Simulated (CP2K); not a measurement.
Runs of CP2K 2026.2 on HfO2. Symmetry: P4_2/mnm, No. 136, tetragonal system. The conventional cell has a = 4.814 Å, b = 4.814 Å, c = 3.205 Å, α = 90.00°, β = 90.00°, γ = 90.00°. Hf (site symmetry mmm) has 6 O at 2.08 Å as nearest neighbours. O (site symmetry m2m) has 3 Hf at 2.08 Å as nearest neighbours. Measurements of this composition are mostly on another form, of space group No. 14.

```tsv
level	potentials or basis	smearing	EPS_DEFAULT	NGRIDS	points a segment of the path (NPOINTS)	bands added on the path	CUTOFF of the grids	gap on the mesh (eV)	pressure (GPa)	largest force (eV/Å)
r2SCAN	POTENTIAL_UZH Hf GTH-SCAN-q12, O GTH-SCAN-q6; TZVP-MOLOPT-SCAN-GTH basis	fermi-dirac 0.0259 eV	1.0E-10	5	8	4	850 Ry	(a)	-4.7	0.17
TB-mBJ	POTENTIAL_UZH Hf GTH-PBE-q12, O GTH-PBE-q6; TZVP-MOLOPT-PBE-GTH basis	fermi-dirac 0.1 eV	1.0E-9	5	8	2	850 Ry	(b)	-	-
PBEsol	POTENTIAL_UZH Hf GTH-PBE-q12, O GTH-PBE-q6; TZVP-MOLOPT-PBE-GTH basis	fermi-dirac 0.05 eV	1.0E-10	5	6	2	600 Ry	3.89	-2.5	0.15
LDA	GTH_POTENTIALS Hf GTH-PADE-q12, O GTH-PADE-q6; TZVP-MOLOPT-PBE-GTH basis	fermi-dirac 0.05 eV	1.0E-9	4	6	2	600 Ry	3.94	-31.0	0.14
```

Alike in all rows: task band structure; no spin polarisation; cell as given; k mesh 6 × 6 × 8.

Fill in the values left out.

(a) 4.33; (b) 4.27.

Caveats: spin-orbit coupling is left out, which moves the levels of the heavy elements; the basis of atomic orbitals isn't converged, which shifts pressures, moduli and gaps; the potentials were made for another functional, which shifts forces and pressure (some runs); this is a model potential without an energy functional, so only levels have meaning (some runs); the pressure on the cell as given is tens of GPa (some runs).

A k mesh can miss the band edges, and the runs leave out spin-orbit coupling on Hf.

Wall-clock times with 6 atoms in the input: LDA band structure, 65 s; PBEsol band structure, 70 s; r2SCAN band structure, 2.2 min; TB-mBJ band structure, 3 min. They ran on 3 MPI ranks of Arm Neoverse N1. Launch command: `OMP_NUM_THREADS=1 mpirun -n 3 cp2k.psmp -i hfo2_bands.inp -o hfo2_bands.out`. Each time covers all that its run computed. The hosts were shared with other jobs, which can slow a run.
